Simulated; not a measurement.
## HfO$_{2}$: O vacancy

All numbers below come from DFT PBEsol, scalar-relativistic, plane waves, PAW. Settings: 420 eV cutoff, 2×2×2 k-mesh, Gaussian smearing of 0.01 eV, collinear spin in charge +1 alone.

Host crystal, relaxed:

```yaml
crystal:
  lattice:
    - [4.83012, 0.00000, 0.00000]
    - [0.00000, 4.83012, 0.00000]
    - [0.00000, 0.00000, 3.20972]
  atoms:
    - { symbol: Hf, position: [0.00000, 0.00000, 0.00000] }
    - { symbol: Hf, position: [0.50000, 0.50000, 0.50000] }
    - { symbol: O, position: [0.19497, 0.80503, 0.50000] }
    - { symbol: O, position: [0.30503, 0.30503, 0.00000] }
    - { symbol: O, position: [0.69497, 0.69497, 0.00000] }
    - { symbol: O, position: [0.80503, 0.19497, 0.50000] }
```

Supercell of 24 atoms, rows in host cell vectors: -1 -1 0; -1 1 0; 1 0 -2. Atoms relax at the host's cell from a start displaced at random by 0.05 Å near the defect, so other minima may exist. The cell is small, so energies carry finite-size errors of tenths of an eV. The host's Kohn–Sham gap is 3.89 eV. Atoms are taken from and returned to the elements' standard states. Charged cells are corrected for image charges with the computed static dielectric tensor (mean 28.6) and aligned with the host's potential at far atoms (alignment terms reach 0.83 eV; the program doubts the alignment in some charges, where it is up to 0.83 eV). No band-filling term is added, and the Fermi level counts from the host's valence band top.

Spin-orbit coupling is left out, which matters for the bands and energies of heavy elements.

Defect: O vacancy at (0.195, 0.805, 0.500) of the host cell.

(1) What is the formation energy of the neutral defect?

(2) Does the neutral defect carry a moment, and how do its surroundings relax?

(3) Charges +2, +1, 0 were computed. Which is stable where in the gap?

## Answers

(1) 6.94 eV.

(2) The neutral run had no spin polarisation, so a moment wasn't tested. The nearest neighbours before are 3 Hf at 2.08 Å; after relaxation the atoms near the site are 1 Hf at 2.02 Å, 2 Hf at 2.09 Å, 1 O at 2.63 Å; the largest move is 0.06 Å.

(3) Among the charges computed the stable one is +2 at the valence band top, changing to +1 at 2.75 eV, changing to 0 at 3.06 eV. Levels between neighbouring charges: (+2/+1) 2.75 eV, (+1/0) 3.06 eV.

Time and hardware: 6 of the runs behind this (inputs of 2 to 24 atoms) took 3.3 s to 2 min of wall time each (median 44 s), on 1 to 4 threads of AMD EPYC 7R43 (Zen 3) or AMD EPYC 9R45 (Zen 5), where recorded. Of these: PBEsol single point (24 atoms), 3.3 s on 4 threads; PBEsol relaxation (3 runs, 23 atoms), 72 s to 2 min each on 4 threads. Launch command of the longest: `dft run input.yaml --threads 4 --pin off --max-ram 10240MiB --backend cpu --events-out ev --progress --plain --runs-dir out`. Each time covers all that its run computed. Some machines were shared, so the times are rough. The program was a development build.
